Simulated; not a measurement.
Crystal: CuS (Covellite).

```
Cu S
1.0
     1.88150   -3.28400    0.00000
     1.88150    3.28400    0.00000
     0.00000    0.00000   16.22500
Cu S
6 6
Direct
  0.66280 0.33720 0.89300
  0.33720 0.66280 0.39300
  0.33720 0.66280 0.10700
  0.66280 0.33720 0.60700
  0.36230 0.63770 0.75000
  0.63770 0.36230 0.25000
  0.99920 0.00080 0.93730
  0.00080 0.99920 0.43730
  0.00080 0.99920 0.06270
  0.99920 0.00080 0.56270
  0.30680 0.69320 0.25000
  0.69320 0.30680 0.75000
```

* Program: an electronic-structure code
* Task: relaxation of cell and atoms
* Functional: PBEsol
* Potentials or basis: built-in PAW
* Cutoff: 420 eV (not typed: the program's choice for these potentials)
* k mesh: 8 × 8 × 2
* Occupations: fermi-dirac, width 0.05 eV
* Spin: no spin polarisation

At the start: volume 16.71 Å³/atom.

How do energy, volume and symmetry change on relaxing?

It ends after 8 steps and the volume is 16.21 Å³/atom (-3.0 %); space group Cmcm (No. 63, to 0.05 Å).

Step by step:
| step | energy change (eV) | largest force (eV/Å) | volume (Å³) |
| --- | --- | --- | --- |
| 1 | 0.0000 | 1.0731 | 200.50 |
| 2 | -0.1016 | 0.3186 | 198.49 |
| 3 | -0.1283 | 0.0430 | 195.13 |
| 4 | -0.1332 | 0.0333 | 195.11 |
| 5 | -0.1458 | 0.1268 | 194.90 |
| 6 | -0.1520 | 0.0191 | 194.36 |
| 7 | -0.1521 | 0.0016 | 194.47 |
| 8 | -0.1501 | 0.0016 | 194.47 |

Final structure:
```
Cu S
1.0
     1.85002   -3.27324    0.00000
     1.85002    3.27324    0.00000
     0.00000    0.00000   16.05692
Cu S
6 6
Direct
  0.65901 0.34099 0.89095
  0.34099 0.65901 0.39095
  0.34099 0.65901 0.10905
  0.65901 0.34099 0.60905
  0.40845 0.59155 0.75000
  0.59155 0.40845 0.25000
  0.99172 0.00828 0.93450
  0.00828 0.99172 0.43450
  0.00828 0.99172 0.06550
  0.99172 0.00828 0.56550
  0.26359 0.73641 0.25000
  0.73641 0.26359 0.75000
```

Caveat: the plane-wave basis is chosen anew once the cell has moved, so the energies of steps on either side of that aren't comparable; the run has no spin polarisation; the PAW data sets come from PBE, with cores solved anew for the run's functional, which leaves a small shift of forces and pressure.

Cost: the PBEsol cell relaxation behind this (12 atoms in its input) took 85 s (wall time) on 4 threads of AMD EPYC 7R13 (Zen 3), with a peak memory of 1.1 GiB. Command: `dft run input.yaml --threads 4 --pin off --max-ram 11264MiB --backend cpu --events-out ev --progress --plain --runs-dir out`. The host was shared, so the time is rough. The program was a development build.
